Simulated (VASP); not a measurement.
# CoH (Fm-3m) in VASP: notebook

Runs on CoH. Level: PBE. Tasks: single point.

All numbers are computed with VASP 6.6.1; they aren't measurements. Logs are shortened: lines on timing, memory, paths and dates and some standing lists are left out, and cuts for length are marked.

**1. The crystal as given**

Symmetry: Fm-3m, No. 225, cubic system. Conventional cell: a = 3.686 Å, b = 3.686 Å, c = 3.686 Å, α = 90.00°, β = 90.00°, γ = 90.00°. Co (site symmetry m-3m) is surrounded by 6 H at 1.84 Å. Around H (site symmetry m-3m) lie 6 Co at 1.84 Å.

The cell comes from a database or a generator and needn't be the stable form of this composition.

**2. Single point, PBE, collinear spin, typed start**

Contents of INCAR:

```
SYSTEM = CoH
PREC = Accurate
ENCUT = 520
EDIFF = 1E-6
ISMEAR = 0
SIGMA = 0.02
LREAL = .False.
LASPH = .True.
NELM = 150
ALGO = Normal
ISIF = 2
LWAVE = .False.
LCHARG = .False.
ISPIN = 2
MAGMOM = 2 0
LORBIT = 11
LMAXMIX = 4
GGA = PE
NBANDS = 16
```

Contents of KPOINTS:

```
Automatic mesh
0
Gamma
  15 15 15
  0 0 0
```

Contents of POSCAR:

```
CoH
1.0
    0.0000000000      1.8429617100      1.8429617100
    1.8429617100      0.0000000000      1.8429617100
    1.8429617100      1.8429617100      0.0000000000
Co H
1 1
Direct
    0.0000000000      0.0000000000      0.0000000000
    0.5000000000      0.5000000000      0.5000000000
```

Potentials or basis: VASP PAW PBE potentials, release 64 (Co, H).

The run is started by

```
$ cat potpaw_PBE.64/Co/POTCAR potpaw_PBE.64/H/POTCAR > POTCAR
$ mpirun -np 1 vasp_std > vasp.out
```

OUTCAR:

```text
SYSTEM = CoH
   PREC = Accurate
   ENCUT = 520
   EDIFF = 1E-6
   ISMEAR = 0
   LREAL = .False.
   LASPH = .True.
   NELM = 150
   ISIF = 2
   ISPIN = 2
   LORBIT = 11
   GGA = PE

 ion  position               nearest neighbor table
   1  0.000  0.000  0.000-   2 1.84   2 1.84   2 1.84   2 1.84   2 1.84   2 1.84
   2  0.500  0.500  0.500-   1 1.84   1 1.84   1 1.84   1 1.84   1 1.84   1 1.84

  LATTYP: Found a face centered cubic cell.
 ALAT       =     3.6859234200

  Lattice vectors:

 A1 = (   0.0000000000,   1.8429617100,   1.8429617100)
 A2 = (   1.8429617100,   0.0000000000,   1.8429617100)
 A3 = (   1.8429617100,   1.8429617100,   0.0000000000)

Analysis of symmetry for initial positions (statically):
=====================================================================
 Subroutine PRICEL returns:
 Original cell was already a primitive cell.

 Routine SETGRP: Setting up the symmetry group for a
 face centered cubic supercell.

 Subroutine GETGRP returns: Found 48 space group operations
 (whereof 48 operations were pure point group operations)
 out of a pool of 48 trial point group operations.

The static configuration has the point symmetry O_h .

Analysis of symmetry for dynamics (positions and initial velocities):
=====================================================================
 Subroutine PRICEL returns:
 Original cell was already a primitive cell.

 Routine SETGRP: Setting up the symmetry group for a
 face centered cubic supercell.

 Subroutine GETGRP returns: Found 48 space group operations
 (whereof 48 operations were pure point group operations)
 out of a pool of 48 trial point group operations.

The dynamic configuration has the point symmetry O_h .

Analysis of structural, dynamic, and magnetic symmetry:
=====================================================================
 Subroutine PRICEL returns:
 Original cell was already a primitive cell.

 Routine SETGRP: Setting up the symmetry group for a
 face centered cubic supercell.

 Subroutine GETGRP returns: Found 48 space group operations
 (whereof 48 operations were pure point group operations)
 out of a pool of 48 trial point group operations.

The overall configuration has the point symmetry O_h .

 Subroutine INISYM returns: Found 48 space group operations
 (whereof 48 operations are pure point group operations),
 and found     1 'primitive' translations

----------------------------------------------------------------------------------------

                                     Primitive cell

[... 112 lines left out ...]
  Fermi-wavevector in a.u.,A,eV,Ry     =   1.518968  2.870433 31.392214  2.307263
  Thomas-Fermi vector in A             =   2.628017
   LORBIT       =     11    0 simple, 1 ext, 2 COOP (PROOUT), +10 PAW based schemes
   GGA     = PE    functional components
   LHFCALC =     F    Hartree Fock is set to
   AEXX    =    0.0000 exact exchange contribution
   IVDW    =     0    specifies the selected vdW correction
   LEPSILON=     F    determine dielectric tensor
   LRPA    =     F    only Hartree local field effects (RPA)
 spin polarized calculation
 Gauss-broadening in eV      SIGMA  =   0.02
  energy-cutoff  :      520.00
  volume of cell :       12.52
 maximum number of plane-waves:       347
   NGX =  9   NGY =  9   NGZ =  9

 number of electron      10.0000000 magnetization       2.0000000

 number of electron       9.9999994 magnetization       1.1436611

 Free energy of the ion-electron system (eV)
  ---------------------------------------------------
  ext. energy  EPLUGINS =         0.00000000
  ---------------------------------------------------
  free energy    TOTEN  =       -10.37636816 eV

  energy without entropy =      -10.37622370  energy(sigma->0) =      -10.37629593

 E-fermi :  10.2923     XC(G=0): -13.3965

 val. band max:       10.2718585047   @ k =  -0.3333   0.0667   0.0000
 cond. band min:      10.2939198419   @ k =   0.4667   0.4000   0.0667
 fundamental gap:      0.0220613371
 Fermi energy:        10.2923013203

 spin component 1

 k-point     1 :       0.0000    0.0000    0.0000
  band No.  band energies     occupation
      1      -2.2111      1.00000
      2       7.6318      1.00000
      3       7.6318      1.00000
      4       7.6318      1.00000
      5       8.7212      1.00000
      6       8.7212      1.00000
[... 435 lines left out ...]
      5       8.2940      1.00000
      6       8.8921      1.00000
[... 8 lines left out ...]
     15      42.1606      0.00000
     16      46.1053      0.00000

 [... further k-points ...]

 spin component 2

 k-point     1 :       0.0000    0.0000    0.0000
  band No.  band energies     occupation
      1      -2.2420      1.00000
      2       8.8957      1.00000
      3       8.8957      1.00000
      4       8.8957      1.00000
      5       9.7881      1.00000
      6       9.7881      1.00000
[... 435 lines left out ...]
      5       9.4181      1.00000
      6       9.9865      1.00000
[... 8 lines left out ...]
     15      42.1552      0.00000
     16      46.3948      0.00000

 [... further k-points ...]
[... 5 lines left out ...]
  --------------------------------------------------------------------------------------
  -------------------------------------------------------------------------------------
  Total        0.1588396      0.1588396      0.1588396     -0.0000000      0.0000000     -0.0000000
  in kB       20.3278065     20.3278065     20.3278065     -0.0000000      0.0000000     -0.0000000
  external PRESSURE =      20.3278065 kB  Pullay stress =       0.0000000 kB

 VOLUME and BASIS-vectors are now :
 -----------------------------------------------------------------------------
  energy-cutoff  :      520.00
  volume of cell :       12.52
      direct lattice vectors                 reciprocal lattice vectors
     0.000000000  1.842961710  1.842961710    -0.271302435  0.271302435  0.271302435
     1.842961710  0.000000000  1.842961710     0.271302435 -0.271302435  0.271302435
     1.842961710  1.842961710  0.000000000     0.271302435  0.271302435 -0.271302435

 POSITION                                       TOTAL-FORCE (eV/Angst)
 -----------------------------------------------------------------------------------
      0.00000      0.00000      0.00000        -0.000000      0.000000      0.000000
      1.84296      1.84296      1.84296         0.000000     -0.000000     -0.000000
 -----------------------------------------------------------------------------------
    total drift:                                0.000000     -0.000000     -0.000000

  FREE ENERGIE OF THE ION-ELECTRON SYSTEM (eV)
  ---------------------------------------------------
  free  energy   TOTEN  =       -10.3763681634 eV

  energy  without entropy=      -10.3762237014  energy(sigma->0) =      -10.37629593

 total charge

# of ion       s       p       d       tot
------------------------------------------
    1        0.399   0.539   7.436   8.374
    2        0.509   0.041   0.000   0.550
--------------------------------------------------
tot          0.908   0.580   7.436   8.924

 magnetization (x)

# of ion       s       p       d       tot
------------------------------------------
    1       -0.009  -0.022   1.208   1.178
    2       -0.006  -0.003   0.000  -0.010
--------------------------------------------------
tot         -0.015  -0.025   1.208   1.168
```

OSZICAR:

```text
N       E                     dE             d eps       ncg     rms          rms(c)
DAV:   1     0.293165512671E+02    0.29317E+02   -0.43585E+03  8064   0.781E+02
DAV:   2    -0.101486800534E+02   -0.39465E+02   -0.36096E+02  8976   0.149E+02
DAV:   3    -0.115454373076E+02   -0.13968E+01   -0.13876E+01  9672   0.283E+01
DAV:   4    -0.115550181013E+02   -0.95808E-02   -0.95796E-02  9688   0.218E+00
DAV:   5    -0.115551823798E+02   -0.16428E-03   -0.16428E-03  9768   0.259E-01    0.122E+01
DAV:   6    -0.107005269666E+02    0.85466E+00   -0.13411E+01 10856   0.388E+01    0.540E+00
DAV:   7    -0.103984285475E+02    0.30210E+00   -0.20099E+00  9896   0.146E+01    0.286E+00
DAV:   8    -0.103804284503E+02    0.18000E-01   -0.27401E-02 10408   0.101E+00    0.150E+00
DAV:   9    -0.103767193000E+02    0.37092E-02   -0.45237E-03 11312   0.331E-01    0.322E-01
DAV:  10    -0.103763818312E+02    0.33747E-03   -0.40818E-04 12432   0.119E-01    0.786E-02
DAV:  11    -0.103763609938E+02    0.20837E-04   -0.46076E-05 11736   0.415E-02    0.325E-02
DAV:  12    -0.103763679320E+02   -0.69382E-05   -0.29316E-06  8432   0.153E-02    0.631E-03
DAV:  13    -0.103763681634E+02   -0.23141E-06   -0.12442E-07  6112   0.438E-03
   1 F= -.10376368E+02 E0= -.10376296E+02  d E =-.144462E-03  mag=     1.1438
```

It took 21 s on 1 thread of Intel Xeon 6975P-C (Granite Rapids), shared host; peak memory 0.16 GiB.

What came out:

```yaml
Free_energy: -10.3764 eV
Pressure: 2.0 GPa
Band_gap_on_the_k_mesh: none (metal or under the smearing width)
Net_moment: 1.14 μB per cell
Site_moments: Co +1.18; H -0.01 μB
Valence_electrons_inside_the_program's_atomic_spheres: Co 8.37; H 0.55
```

(Continued in part 2 of 2.)
